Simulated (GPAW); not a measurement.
# AlN (P6_3mc) in GPAW: a series of runs

The runs below take AlN through relaxation of cell and atoms, with RPBE+D3(BJ), RPBE+D4.

Program: GPAW 26.7.0. These are calculated values, not measurements. Logs are shortened: lines on timing, memory, paths and dates and some standing lists are left out, and cuts for length are marked. The log counts tension as positive stress, the text compression.

## Step 1: Starting point

Symmetry: P6_3mc, No. 186, hexagonal system. The conventional cell has a = 3.113 Å, b = 3.113 Å, c = 4.981 Å, α = 90.00°, β = 90.00°, γ = 120.00°. Around Al (site symmetry 3m) lie 4 N at 1.89 Å. N (site symmetry 3m) has 4 Al at 1.89 Å as nearest neighbours.

## Step 2: Relaxation of cell and atoms, RPBE+D3(BJ)

File run.py:

```python
from ase.calculators.mixing import SumCalculator
from ase.filters import FrechetCellFilter
from ase.io import read, write
from ase.optimize import LBFGS
from dftd3.ase import DFTD3
from gpaw import GPAW, PW

atoms = read('AlN.xyz')

calc = GPAW(mode=PW(800),
            xc='RPBE',
            kpts={'size': (7, 7, 4), 'gamma': True},
            occupations={'name': 'fermi-dirac', 'width': 0.05},
            nbands=18,
            convergence={'density': 1e-05, 'energy': 1e-05},
            maxiter=150,
            txt='gpaw.txt')
atoms.calc = SumCalculator([calc, DFTD3(method='rpbe', damping='d3bj')])
opt = LBFGS(FrechetCellFilter(atoms), trajectory='relax.traj', logfile='-')
done = opt.run(fmax=0.05, steps=100)
calc.write('gs.gpw')
write('result.traj', atoms)
print('Converged:', done)
print('Cell:', atoms.cell.cellpar().round(4))
print('Volume:', round(atoms.get_volume(), 4))
print(atoms.get_scaled_positions().round(5))
```

File AlN.xyz:

```xyz
4
Lattice="3.1130000000 0.0000000000 0.0000000000 -1.5565000000 2.6959370820 0.0000000000 0.0000000000 0.0000000000 4.9810000000" Properties=species:S:1:pos:R:3 pbc="T T T"
Al     1.5565000002      0.8986456939      2.4905000000
Al    -0.0000000002      1.7972913881      0.0000000000
N      1.5565000002      0.8986456939      4.3832800000
N     -0.0000000002      1.7972913881      1.8927800000
```

Potentials or basis: the program's PAW data sets (release 1.2.1) made for this functional, pw.

The run is started by

```bash
> OMP_NUM_THREADS=1 python run.py
```

gpaw.txt:

```text
__  _  _
 | _ |_)|_||  |
 |__||  | ||/\| - 26.7.0

Input parameters:
  mode=PW(ecut=800.0),
  convergence={'density': 1e-05, 'energy': 1e-05},
  kpts=MonkhorstPack(size=(7, 7, 4), gamma=True),
  maxiter=150,
  nbands=18,
  occupations=Occupations(name='fermi-dirac', width=0.05),
  xc=XC(name='RPBE')

Diagonalizing LCAO Hamiltonian
Converting LCAO to pw mode

           N

           Al
        N

        Al

Atoms  # Å, Bohr magnetons
|   | symbol |         x |        y |        z |    initial magnetic moments |
|---|--------|-----------|----------|----------|-----------------------------|
| 0 |     Al |  1.556500 | 0.898646 | 2.490500 | ( 0.0000,  0.0000,  0.0000) |
| 1 |     Al | -0.000000 | 1.797291 | 0.000000 | ( 0.0000,  0.0000,  0.0000) |
| 2 |      N |  1.556500 | 0.898646 | 4.383280 | ( 0.0000,  0.0000,  0.0000) |
| 3 |      N | -0.000000 | 1.797291 | 1.892780 | ( 0.0000,  0.0000,  0.0000) |

Unit cell  # Å
| periodic |         x |        y |        z |  lengths |     angles |
|----------|-----------|----------|----------|----------|------------|
|      yes |  3.113000 | 0.000000 | 0.000000 | 3.113000 |  90.000000 |
|      yes | -1.556500 | 2.695937 | 0.000000 | 3.113000 |  90.000000 |
|      yes |  0.000000 | 0.000000 | 4.981000 | 4.981000 | 120.000000 |

Number of symmetries: 6
Symmetry operations  # r_c * U_cc + t_c -> r_c
|   | kind |            matrix            |
|---|------|------------------------------|
| 0 |  σ   |  1, 1, 0,  0,-1, 0,  0, 0, 1 |
| 1 |  E   |  1, 0, 0,  0, 1, 0,  0, 0, 1 |
| 2 |  C3  |  0, 1, 0, -1,-1, 0,  0, 0, 1 |
| 3 |  σ   |  0,-1, 0, -1, 0, 0,  0, 0, 1 |
| 4 |  σ   | -1, 0, 0,  1, 1, 0,  0, 0, 1 |
| 5 |  C3  | -1,-1, 0,  1, 0, 0,  0, 0, 1 |

BZ-sampling:
  Number of BZ points: 196
  Number of IBZ points: 28
[... 182 lines left out ...]
Gap: 4.252 eV
Transition (v -> c):
  (s=0, k=0, n=7, [0.00, 0.00, 0.00]) -> (s=0, k=0, n=8, [0.00, 0.00, 0.00])
No difference between direct/indirect transitions

Stress tensor  # eV/Ang^3
|         x |         y |         z |
|-----------|-----------|-----------|
| -0.049172 |  0.000000 |  0.000000 |
| -0.000000 | -0.049172 | -0.000000 |
|  0.000000 | -0.000000 | -0.058198 |

Forces  # eV/Ang
|        x |       y |        z |
|----------|---------|----------|
|  0.00000 | 0.00000 | -0.14136 |  # Al   0
| -0.00000 | 0.00000 | -0.14136 |  # Al   1
| -0.00000 | 0.00000 |  0.14211 |  # N    2
|  0.00000 | 0.00000 |  0.14130 |  # N    3

Interpolating wave functions to new cell

           N

           Al
        N

        Al

Atoms  # Å, Bohr magnetons
|   | symbol |         x |        y |         z |    initial magnetic moments |
|---|--------|-----------|----------|-----------|-----------------------------|
| 0 |     Al |  1.551779 | 0.895920 |  2.481391 | ( 0.0000,  0.0000,  0.0000) |
| 1 |     Al | -0.000000 | 1.791841 | -0.002220 | ( 0.0000,  0.0000,  0.0000) |
| 2 |      N |  1.551779 | 0.895920 |  4.373388 | ( 0.0000,  0.0000,  0.0000) |
| 3 |      N | -0.000000 | 1.791841 |  1.889765 | ( 0.0000,  0.0000,  0.0000) |

Unit cell  # Å
| periodic |         x |        y |        z |  lengths |     angles |
|----------|-----------|----------|----------|----------|------------|
|      yes |  3.103559 | 0.000000 | 0.000000 | 3.103559 |  90.000000 |
|      yes | -1.551779 | 2.687761 | 0.000000 | 3.103559 |  90.000000 |
|      yes |  0.000000 | 0.000000 | 4.967224 | 4.967224 | 120.000000 |

Number of symmetries: 6
Symmetry operations  # r_c * U_cc + t_c -> r_c
|   | kind |            matrix            |
|---|------|------------------------------|
| 0 |  σ   |  1, 1, 0,  0,-1, 0,  0, 0, 1 |
| 1 |  E   |  1, 0, 0,  0, 1, 0,  0, 0, 1 |
| 2 |  C3  |  0, 1, 0, -1,-1, 0,  0, 0, 1 |
| 3 |  σ   |  0,-1, 0, -1, 0, 0,  0, 0, 1 |
| 4 |  σ   | -1, 0, 0,  1, 1, 0,  0, 0, 1 |
| 5 |  C3  | -1,-1, 0,  1, 0, 0,  0, 0, 1 |

BZ-sampling:
  Number of BZ points: 196
  Number of IBZ points: 28
[... 179 lines left out ...]
Gap: 4.317 eV
Transition (v -> c):
  (s=0, k=0, n=7, [0.00, 0.00, 0.00]) -> (s=0, k=0, n=8, [0.00, 0.00, 0.00])
No difference between direct/indirect transitions

Stress tensor  # eV/Ang^3
|         x |         y |         z |
|-----------|-----------|-----------|
| -0.063255 |  0.000000 |  0.000000 |
|  0.000000 | -0.063255 |  0.000000 |
|  0.000000 |  0.000000 | -0.066657 |

Forces  # eV/Ang
|       x |        y |        z |
|---------|----------|----------|
| 0.00000 |  0.00000 | -0.08171 |  # Al   0
| 0.00000 | -0.00000 | -0.08169 |  # Al   1
| 0.00000 |  0.00000 |  0.08228 |  # N    2
| 0.00000 |  0.00000 |  0.08185 |  # N    3

Interpolating wave functions to new cell

           N

           Al
        N

        Al

Atoms  # Å, Bohr magnetons
|   | symbol |         x |        y |         z |    initial magnetic moments |
|---|--------|-----------|----------|-----------|-----------------------------|
| 0 |     Al |  1.524177 | 0.879984 |  2.428818 | ( 0.0000,  0.0000,  0.0000) |
| 1 |     Al | -0.000000 | 1.759967 | -0.011642 | ( 0.0000,  0.0000,  0.0000) |
| 2 |      N |  1.524177 | 0.879984 |  4.306921 | ( 0.0000,  0.0000,  0.0000) |
| 3 |      N | -0.000000 | 1.759967 |  1.866407 | ( 0.0000,  0.0000,  0.0000) |
[... 916 lines left out ...]
Stress tensor  # eV/Ang^3
|         x |         y |         z |
|-----------|-----------|-----------|
| -0.149019 |  0.000000 | -0.000000 |
|  0.000000 | -0.149019 |  0.000000 |
| -0.000000 |  0.000000 | -0.143657 |

Forces  # eV/Ang
|        x |        y |        z |
|----------|----------|----------|
|  0.00000 |  0.00000 | -0.01296 |  # Al   0
| -0.00000 |  0.00000 | -0.01289 |  # Al   1
| -0.00000 | -0.00000 |  0.01194 |  # N    2
|  0.00000 |  0.00000 |  0.01188 |  # N    3

# Writing to gs.gpw (mode='')
```

stdout:

```text
Step          Energy          fmax
LBFGS:    0      -32.663039        0.850480
LBFGS:    1      -32.689863        0.719545
LBFGS:    2      -32.756107        0.179826
LBFGS:    3      -32.758134        0.143699
LBFGS:    4      -32.758888        0.058142
LBFGS:    5      -32.758918        0.043017
Converged: True
Cell: [  3.0517   3.0517   4.8721  90.      90.     120.    ]
Volume: 39.2933
[[0.66667 0.33333 0.4986 ]
 [0.33333 0.66667 0.9986 ]
 [0.66667 0.33333 0.8814 ]
 [0.33333 0.66667 0.3814 ]]
```

Wall time 85 s (1 thread of Arm Neoverse V1, shared host); peak memory 0.23 GiB.

Results:

- Free energy: -32.7589 eV
- Relaxed volume: 9.82 Å³/atom
- Relaxed cell: a = 3.052 Å, b = 3.052 Å, c = 4.872 Å, α = 90.00°, β = 90.00°, γ = 120.00°
- Space group after relaxing (to 0.05 Å): P6_3mc (No. 186)
- Energy gained by relaxing: 24.0 meV/atom
- Ionic steps: 6
- Pressure after relaxing: 0.0 GPa
- Largest force after relaxing: 0.027 eV/Å
- Band gap on the k mesh: 4.76 eV, direct
- Dispersion energy per atom: -1.213 eV

Forces in eV/Å, atoms in the order of the input:
```
Al   0.000  0.000 -0.027
Al   0.000  0.000 -0.027
N    0.000  0.000  0.026
N    0.000  0.000  0.026
```

Step by step:
| step | energy change (eV) | largest force (eV/Å) | pressure (GPa) | volume (Å³) |
| --- | --- | --- | --- | --- |
| 1 | 0.0000 | 0.1566 | -12.66 | 41.80 |
| 2 | -0.0268 | 0.0966 | -11.05 | 41.43 |
| 3 | -0.0931 | 0.1704 | 0.14 | 39.28 |
| 4 | -0.0951 | 0.0819 | -0.29 | 39.35 |
| 5 | -0.0958 | 0.0206 | -0.08 | 39.31 |
| 6 | -0.0959 | 0.0272 | 0.03 | 39.29 |

Final structure:
```
Al N
1.0
     3.05166    0.00000    0.00000
    -1.52583    2.64282    0.00000
     0.00000    0.00000    4.87209
Al N
2 2
Direct
  0.66667 0.33333 0.49860
  0.33333 0.66667 0.99860
  0.66667 0.33333 0.88140
  0.33333 0.66667 0.38140
```

Caveat: the real-space grid changes only in steps as the cell moves. RPBE gaps usually lie below the measured ones, often by a third to a half.

## Step 3: Relaxation of cell and atoms, RPBE+D4

File run.py:

```python
from ase.calculators.mixing import SumCalculator
from ase.filters import FrechetCellFilter
from ase.io import write
from ase.optimize import BFGS
from ase.spacegroup import crystal
from dftd4.ase import DFTD4
from gpaw import GPAW, PW

# Al 2b
# N 2b
atoms = crystal(['Al', 'N'],
                basis=[[0.6666666667, 0.3333333333, 0.5],
                       [0.6666666667, 0.3333333333, 0.88]],
                spacegroup=186, setting=1,  # P6_3mc
                cellpar=[3.113, 3.113, 4.981, 90.0, 90.0, 120.0],
                primitive_cell=True)

calc = GPAW(mode=PW(800),
            xc='RPBE',
            kpts={'size': (7, 7, 4), 'gamma': True},
            occupations={'name': 'fermi-dirac', 'width': 0.05},
            nbands=18,
            convergence={'density': 1e-05, 'energy': 1e-05},
            maxiter=150,
            txt='gpaw.txt')
atoms.calc = SumCalculator([calc, DFTD4(method='rpbe')])
opt = BFGS(FrechetCellFilter(atoms), trajectory='relax.traj', logfile='-')
done = opt.run(fmax=0.05, steps=40)
calc.write('gs.gpw')
write('result.traj', atoms)
print('Converged:', done)
print('Cell:', atoms.cell.cellpar().round(4))
print('Volume:', round(atoms.get_volume(), 4))
print(atoms.get_scaled_positions().round(5))
```

Potentials or basis: the program's PAW data sets (release 1.2.1) made for this functional, pw.

The run is started by

```bash
> OMP_NUM_THREADS=1 python run.py
```

It took 2.6 min on 1 thread of Arm Neoverse V2, shared host; peak memory 0.27 GiB.

The run converged. Its results:

```yaml
Free_energy: -30.7228 eV
Relaxed_volume: 10.33 Å³/atom
Relaxed_cell: a = 3.100 Å, b = 3.100 Å, c = 4.964 Å, α = 90.00°, β = 90.00°, γ = 120.00°
Space_group_after_relaxing_to_0.05_Å: P6_3mc (No. 186)
Energy_gained_by_relaxing: 0.7 meV/atom
Ionic_steps: 5
Pressure_after_relaxing: 0.0 GPa
Largest_force_after_relaxing: 0.013 eV/Å
Band_gap_on_the_k_mesh: 4.33 eV, direct
Dispersion_energy_per_atom: -0.648 eV
```

Forces on the atoms (eV/Å):
```
Al   0.000  0.000  0.013
Al   0.000  0.000  0.013
N    0.000  0.000 -0.013
N    0.000  0.000 -0.013
```

Stress tensor (GPa, compression positive):
```
 0.13  0.00  0.00
 0.00  0.13  0.00
 0.00  0.00 -0.25
```

The path:
```csv
step,energy change (eV),largest force (eV/Å),pressure (GPa),volume (Å³)
1,0.0000,0.1312,-2.34,41.80
2,-0.0016,0.0755,-2.04,41.73
3,-0.0029,0.0482,-0.98,41.51
4,-0.0030,0.0481,-0.66,41.44
5,-0.0028,0.0134,0.00,41.31
```

Final structure:
```xyz
4
Lattice="3.0998 0.0000 0.0000 -1.5499 2.6845 0.0000 0.0000 0.0000 4.9639" Properties=species:S:1:pos:R:3 pbc="T T T"
Al    1.5499    0.8948    2.4769
Al    0.0000    1.7897   -0.0050
N     1.5499    0.8948    4.3733
N     0.0000    1.7897    1.8914
```

Levels at points of the mesh, in eV from the valence-band top:
| k point | band 6 | band 7 | band 8 | band 9 | band 10 | band 11 |
| --- | --- | --- | --- | --- | --- | --- |
| (0.00, 0.00, 0.00) | -0.23 | -0.23 | 0.00 | 4.33 | 6.84 | 10.77 |
| (0.00, 0.00, 0.50) | -0.56 | -0.56 | -0.56 | 6.61 | 6.61 | 10.50 |

Caveat: the real-space grid changes only in steps as the cell moves.
